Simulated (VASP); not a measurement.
# Settings for AgI: response to an epitaxial strain

AgI, P6_3mc (no. 186), 4 atoms in the cell. PBE, relaxations at fixed in-plane lattice; PAW potentials I, Ag (PBE set). VASP 6.6.1.

Wanted: D ln c / d ln a, c relaxed at each in-plane lattice within 0.03 d ln c / d ln a; biaxial modulus within 3 %.

D ln c / d ln a, c relaxed at each in-plane lattice: «no result» marks runs set aside, mostly because c didn't follow the strain when the relaxation stopped at once.

The series start from Cutoff ENCUT (eV): 350; k mesh: 4 × 4 × 3; EDIFFG: -0.002; Largest in-plane strain: 0.02. Each series keeps the choices made before it, and each single choice may use up half of a tolerance. Times cover all steps of a run.

## Cutoff ENCUT (eV)

| Cutoff ENCUT (eV) | D ln c / d ln a, c relaxed at each in-plane lattice (d ln c / d ln a) | Biaxial modulus (GPa) | Time (s) |
|---|---|---|---|
| 200 | -1.371 | 18.09 | 203 |
| 250 | -1.006 | 37.58 | 174 |
| 300 | -1.049 | 36.4 | 191 |
| 350 | -1.053 | 37.03 | 206 |
| 400 | -1.025 | 37.11 | 231 |
| 450 (reference) | -1.015 | 36.97 | 281 |

Chosen: 400, the loosest value from which every tighter one stays within half of the tolerance.

## k mesh

| k mesh | D ln c / d ln a, c relaxed at each in-plane lattice (d ln c / d ln a) | Biaxial modulus (GPa) | Time (s) |
|---|---|---|---|
| 2 × 2 × 2 | -1.026 | 33.02 | 214 |
| 3 × 3 × 2 | -1.013 | 38.2 | 238 |
| 4 × 4 × 3 | -1.025 | 37.11 | 231 |
| 6 × 6 × 3 | -1.024 | 37.03 | 383 |
| 8 × 8 × 4 (reference) | -1.024 | 37.03 | 529 |

Chosen: 4 × 4 × 3.

## EDIFFG

| EDIFFG | D ln c / d ln a, c relaxed at each in-plane lattice (d ln c / d ln a) | Biaxial modulus (GPa) |
|---|---|---|
| -0.05 | no result | no result |
| -0.02 | -0.960 | 38.51 |
| -0.01 | -1.009 | 37.63 |
| -0.005 | -1.011 | 37.55 |
| -0.002 | -1.025 | 37.11 |
| -0.0005 (reference) | -1.039 | 36.73 |

Chosen: -0.002.

## Largest in-plane strain

| Largest in-plane strain | D ln c / d ln a, c relaxed at each in-plane lattice (d ln c / d ln a) | Biaxial modulus (GPa) |
|---|---|---|
| 0.03 | -1.034 | 36.52 |
| 0.02 | -1.025 | 37.11 |
| 0.01 | -1.014 | 37.52 |
| 0.005 (reference) | -1.006 | 37.8 |

Chosen: 0.01.

## All choices together

| Input | D ln c / d ln a, c relaxed at each in-plane lattice (d ln c / d ln a) | Biaxial modulus (GPa) |
|---|---|---|
| only the atoms relax, so c stays (naive) | 0.000 | 59.41 |
| chosen settings | -1.014 | 37.52 |
| reference settings throughout | -1.010 | 37.1 |

The tolerance is met.

## The input

INCAR.step1:
```
PREC = Accurate
ENCUT = 400
EDIFF = 1E-8
ISMEAR = 0
SIGMA = 0.05
LREAL = False
LASPH = True
NELM = 100
ALGO = Normal
LWAVE = False
LCHARG = False
IBRION = 2
NSW = 60
ISIF = 3
EDIFFG = -0.002
POTIM = 0.5
KPAR = 4
```

INCAR.step2, as INCAR.step1 but for:
```
+ LATTICE_CONSTRAINTS = .FALSE. .FALSE. .TRUE.
```

KPOINTS:
```
Automatic mesh
0
Gamma
  4 4 3
  0 0 0
```

POSCAR.step1:
```
AgI
1.0
    4.5900000000      0.0000000000      0.0000000000
   -2.2950000000      3.9750566000      0.0000000000
    0.0000000000      0.0000000000      7.5200000000
I Ag
2 2
Direct
    0.3333333300      0.6666666700      0.5000000000
    0.6666666700      0.3333333300      0.0000000000
    0.3333333300      0.6666666700      0.1300000000
    0.6666666700      0.3333333300      0.6300000000
```

POSCAR.step2:
```
AgI
1.0
    4.6786469901      0.0000000000      0.0000000000
   -2.3393234951      4.0518271452      0.0000000000
    0.0000000000      0.0000000000      7.6411684486
I Ag
2 2
Direct
    0.3333333300      0.6666666700      0.5022973938
    0.6666666700      0.3333333300      0.0022973938
    0.3333333300      0.6666666700      0.1277026062
    0.6666666700      0.3333333300      0.6277026062
```

POSCAR.step4:
```
AgI
1.0
    4.6318605202      0.0000000000      0.0000000000
   -2.3159302601      4.0113088738      0.0000000000
    0.0000000000      0.0000000000      7.6411684486
I Ag
2 2
Direct
    0.3333333300      0.6666666700      0.5022973938
    0.6666666700      0.3333333300      0.0022973938
    0.3333333300      0.6666666700      0.1277026062
    0.6666666700      0.3333333300      0.6277026062
```

POSCAR.step6:
```
AgI
1.0
    4.6552537552      0.0000000000      0.0000000000
   -2.3276268776      4.0315680095      0.0000000000
    0.0000000000      0.0000000000      7.6411684486
I Ag
2 2
Direct
    0.3333333300      0.6666666700      0.5022973938
    0.6666666700      0.3333333300      0.0022973938
    0.3333333300      0.6666666700      0.1277026062
    0.6666666700      0.3333333300      0.6277026062
```

POSCAR.step8:
```
AgI
1.0
    4.7020402251      0.0000000000      0.0000000000
   -2.3510201125      4.0720862810      0.0000000000
    0.0000000000      0.0000000000      7.6411684486
I Ag
2 2
Direct
    0.3333333300      0.6666666700      0.5022973938
    0.6666666700      0.3333333300      0.0022973938
    0.3333333300      0.6666666700      0.1277026062
    0.6666666700      0.3333333300      0.6277026062
```

POSCAR.step10:
```
AgI
1.0
    4.7254334600      0.0000000000      0.0000000000
   -2.3627167300      4.0923454167      0.0000000000
    0.0000000000      0.0000000000      7.6411684486
I Ag
2 2
Direct
    0.3333333300      0.6666666700      0.5022973938
    0.6666666700      0.3333333300      0.0022973938
    0.3333333300      0.6666666700      0.1277026062
    0.6666666700      0.3333333300      0.6277026062
```

Commands (each step's output is kept before the next begins):
```
cat potpaw_PBE.64/I/POTCAR potpaw_PBE.64/Ag/POTCAR > POTCAR
cp INCAR.step1 INCAR
cp POSCAR.step1 POSCAR
mpirun -np 4 vasp_std > vasp.out
# POSCAR: the relaxed cell with a and b scaled by 1
cp INCAR.step2 INCAR
cp POSCAR.step2 POSCAR
mpirun -np 4 vasp_std > vasp.out
cp CONTCAR POSCAR
mpirun -np 4 vasp_std > vasp.out
# POSCAR: the relaxed cell with a and b scaled by 0.99
cp POSCAR.step4 POSCAR
mpirun -np 4 vasp_std > vasp.out
cp CONTCAR POSCAR
mpirun -np 4 vasp_std > vasp.out
# POSCAR: the relaxed cell with a and b scaled by 0.995
cp POSCAR.step6 POSCAR
mpirun -np 4 vasp_std > vasp.out
cp CONTCAR POSCAR
mpirun -np 4 vasp_std > vasp.out
# POSCAR: the relaxed cell with a and b scaled by 1.005
cp POSCAR.step8 POSCAR
mpirun -np 4 vasp_std > vasp.out
cp CONTCAR POSCAR
mpirun -np 4 vasp_std > vasp.out
# POSCAR: the relaxed cell with a and b scaled by 1.01
cp POSCAR.step10 POSCAR
mpirun -np 4 vasp_std > vasp.out
cp CONTCAR POSCAR
mpirun -np 4 vasp_std > vasp.out
```

The chosen input took VASP 6.6.1 194 s on 4 cores (AMD EPYC 9R45 (Zen 5)), a shared host.

## An input that fails: the whole cell relaxes, so the strain is gone

It runs to its end, but against the unchanged starting input it is off by 1.038 d ln c / d ln a in the D ln c / d ln a, c relaxed at each in-plane lattice, 100 % in the biaxial modulus.

Changes against the starting input:
```
(steps 2 and 3 and 4 and 5 and 6 and 7 and 8 and 9 and 10 and 11)
- LATTICE_CONSTRAINTS = .FALSE. .FALSE. .TRUE.
```
